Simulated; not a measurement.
**GaP: what symmetry allows forces and stress to be**

```xyz
4
Lattice="3.8660 0.0000 0.0000 -1.9330 3.3480 0.0000 0.0000 0.0000 6.4679" Properties=species:S:1:pos:R:3 pbc="T T T"
Ga    1.9330    1.1160    3.2956
Ga    0.0000    2.2320    0.0616
P     1.9330    1.1160    5.5913
P     0.0000    2.2320    2.3574
```

The calculation used an electronic-structure code, DFT PBEsol, scalar-relativistic, plane waves, PAW.

Plane waves to 420 eV, a k mesh through Γ of 9×9×4 on the computed 4-atom cell and Gaussian smearing (0.02 eV); no spin polarisation.

This distorted cell has space group P6_3mc, with 12 operations.

Question: Without a calculation: in which directions can each atom feel a force?

Answer: A force must be left unchanged by every operation that keeps its atom in place, so it lies in the space that those operations leave fixed. Atoms that the group maps onto each other feel forces of one size.
```json
{"atom": "Ga1", "site symmetry": "3m.", "operations at the site": "6", "equivalent to atom": "1", "allowed force (Cartesian)": "along (0.00, 0.00, 1.00)"}
{"atom": "Ga2", "site symmetry": "3m.", "operations at the site": "6", "equivalent to atom": "1", "allowed force (Cartesian)": "along (0.00, 0.00, 1.00)"}
{"atom": "P3", "site symmetry": "3m.", "operations at the site": "6", "equivalent to atom": "3", "allowed force (Cartesian)": "along (0.00, 0.00, 1.00)"}
{"atom": "P4", "site symmetry": "3m.", "operations at the site": "6", "equivalent to atom": "3", "allowed force (Cartesian)": "along (0.00, 0.00, 1.00)"}
```

That leaves 2 independent force components of 12, tied by 1 condition that the forces sum to zero, so 1 remains. A relaxation in this cell that keeps the symmetry moves the atoms in these directions alone.

Question: And the stress tensor?

Answer: It must be invariant under the point group, which leaves 2 independent components: yz, xz, xy vanish; xx = yy.

Question: Do the computed values obey this?

Answer: Yes. Forces (eV/Å):
```
Ga1  0.000  0.000 -1.178
Ga2  0.000  0.000 -1.178
P3   0.000  0.000  1.178
P4   0.000  0.000  1.178
```

Stress (GPa, compression positive, xx yy zz yz xz xy): -3.98 -3.98 -1.11 0.00 0.00 0.00. The program imposes the same operations on density, forces and stress, so this confirms the analysis and is no independent test of the calculation.

An odd mesh misses points on the zone edge, so a gap read on it can be too wide.

This wurtzite form isn't the usual stable structure of the compound.

The PBEsol single point behind this (4 atoms in its input) took 14 s (wall time) on one thread (processor not recorded). Command: `dft run input.yaml --threads 1 --pin off --max-ram 1331MiB --backend cpu --events-out ev --progress --plain --runs-dir out`. The program was a development build.
